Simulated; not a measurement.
## Computed properties of YbP

```
CELL_PARAMETERS angstrom
0.00000 2.77575 2.77575
2.77575 0.00000 2.77575
2.77575 2.77575 0.00000
ATOMIC_POSITIONS crystal
Yb 0.50000 0.50000 0.50000
P 0.00000 0.00000 0.00000
```

Atom numbers follow the list: Yb1, P2.

The cell is COD entry 1539819, as deposited and not checked against the literature; nothing was relaxed.

Semilocal functionals without a Hubbard term describe localised f shells poorly; where the shell is localised, the real material differs.

Spin–orbit coupling is left out, though it moves levels of the heavy atoms by tenths of an eV or more.

All numbers are computed: DFT, PBE, all-electron LAPW, scalar-relativistic; DFT, PBE, PAW with the program's default frozen-core files, scalar-relativistic.

For LAPW: a Γ-centred 13×13×13 k mesh, Fermi–Dirac smearing of 0.03 eV, basis error target 0.25 meV/atom, no spin polarisation. PAW takes a cutoff of 420 eV at this cell. The runs share mesh, smearing and spin set-up. Values come from LAPW unless marked.

| Property | Result |
| --- | --- |
| Pressure at this cell | 2.39 GPa |
| Band gap | none: with an odd electron count and no spin polarisation the bands can't all be full, a metal in this set-up (spin order or a larger cell could open a gap) |
| Density of states at the Fermi level (0.2 eV bin) | 3.28 states/eV per cell |
| Löwdin charges (with 0.04 e of the cell spilling out of the atomic basis, so their sizes and signs hang on that basis) | Yb1 0.05, P2 -0.01 e |
| Bader charges (from the PAW run) | Yb1 +1.50, P2 -1.50 e |
| Volume per atom | 21.39 Å³ |

Cost: of two timed runs behind this (inputs of 2 atoms), the shorter needed 19 s of wall time and the longer 60 s, on one thread (processor not recorded). Launch command: `dft run input.yaml --threads 1 --pin off --max-ram 3072MiB --backend cpu --events-out ev --progress --plain --runs-dir out`. The program was a development build.
